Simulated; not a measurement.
TiBr2:

```xyz
3
Lattice="3.6290 0.0000 0.0000 -1.8145 3.1428 0.0000 0.0000 0.0000 6.4920" Properties=species:S:1:pos:R:3 pbc="T T T"
Br    1.8145    1.0476    4.8690
Br    0.0000    2.0952    1.6230
Ti    0.0000    0.0000    0.0000
```

```yaml
Program: an electronic-structure code
Task: single point
Functional: PBEsol
Potentials_or_basis: built-in PAW
Cutoff: "420 eV (not typed: the program's choice for these potentials)"
k_mesh: 8 × 8 × 4
Occupations: fermi-dirac, width 0.05 eV
Spin: no spin polarisation
```

On this cell: pressure -4.1 GPa; largest force 0.333 eV/Å; band gap on the k mesh none (metal or under the smearing width).

The same run follows on a disturbed copy (atoms moved at random, drawn with an rms of 0.05 Å):

```
Br Ti
1.0
     3.62900    0.00000    0.00000
    -1.81450    3.14281    0.00000
     0.00000    0.00000    6.49200
Br Ti
2 1
Direct
  0.68035 0.33702 0.74900
  0.32742 0.64775 0.25329
  0.00309 0.99564 0.99782
```

What changes?

The energy (extrapolated to zero smearing) moves by +6.2 meV/atom; pressure -4.4 GPa; largest force 0.538 eV/Å; band gap on the k mesh none (metal or under the smearing width).

Forces on the atoms (eV/Å):
```
Br  -0.082 -0.098  0.314
Br   0.023  0.155 -0.515
Ti   0.060 -0.057  0.201
```

Stress tensor (GPa, compression positive):
```
-5.75 -0.16  0.35
-0.16 -5.03  0.85
 0.35  0.85 -2.47
```

Caveats: the cell's inner coordinates are idealised or old, which leaves forces on the atoms; semilocal functionals often make such compounds metallic where correlation or magnetic order opens a gap, which also shifts bond lengths; the PAW data sets come from PBE, with cores solved anew for the run's functional, which leaves a small shift of forces and pressure; this functional lacks dispersion, which binds the layers, so the pressure and a relaxed spacing across them are unreliable (some runs).

Of two timed runs behind this (PBEsol single point; inputs of 3 atoms), the shorter needed 2.2 s of wall time and the longer 4.6 s, on 2 threads of Intel Xeon Platinum 8488C (Sapphire Rapids). Launch command: `dft run input.yaml --threads 2 --pin off --max-ram 5632MiB --backend cpu --events-out ev --progress --plain --runs-dir out`. The hosts were shared, so the times are rough. The program was a development build.
